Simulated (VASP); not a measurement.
The system is GaAs.

```
As Ga
1.0
     3.99359    0.00000    0.00000
    -1.99680    3.45855    0.00000
     0.00000    0.00000    6.58611
As Ga
2 2
Direct
  0.66667 0.33333 0.87402
  0.33333 0.66667 0.37402
  0.66667 0.33333 0.49998
  0.33333 0.66667 0.99998
```

Measurements of this composition are mostly on another form, of space group No. 216.

* Program: VASP 6.6.1
* Task: relaxation of cell and atoms
* Functional: revPBE
* Potentials or basis: VASP PAW PBE potentials, release 64 (As, Ga_d)
* Cutoff: 600 eV
* k mesh: 8 × 8 × 4
* Occupations: fermi-dirac, width 0.05 eV
* Spin: no spin polarisation

At the start: pressure 4.3 GPa; volume 22.74 Å³/atom.

How do energy, volume and symmetry change on relaxing?

Over 10 steps the energy falls by 19.4 meV/atom and the volume is 24.28 Å³/atom (+6.8 %); space group P6_3mc (No. 186, to 0.05 Å).

The path:
```csv
step,energy change (eV),largest force (eV/Å),pressure (GPa),volume (Å³)
1,0.0000,0.0166,4.26,90.97
2,-0.0707,0.0238,-1.06,99.17
3,-0.0775,0.0156,-0.02,97.15
4,-0.0775,0.0154,0.16,97.03
5,-0.0775,0.0002,0.09,97.05
6,-0.0775,0.0004,0.07,97.05
7,-0.0776,0.0072,-0.09,97.16
8,-0.0776,0.0034,0.04,97.13
9,-0.0776,0.0048,-0.02,97.14
10,-0.0776,0.0041,0.01,97.13
```

Final structure:
```xyz
4
Lattice="4.0829 0.0000 0.0000 -2.0415 3.5359 0.0000 0.0000 0.0000 6.7282" Properties=species:S:1:pos:R:3 pbc="T T T"
As    2.0415    1.1786    5.8807
As    0.0000    2.3573    2.5166
Ga    2.0415    1.1786    3.3638
Ga    0.0000    2.3573    6.7279
```

Caveat: the PAW data sets were made with another functional, which shifts forces and pressure a little.

Time and hardware: the revPBE cell relaxation behind this (4 atoms in its input) took 4.5 min of wall time on one MPI rank of Intel Xeon Platinum 8559C (Emerald Rapids). Launch command: `mpirun -np 1 vasp_std > vasp.out`. The host was shared, so the time is rough.
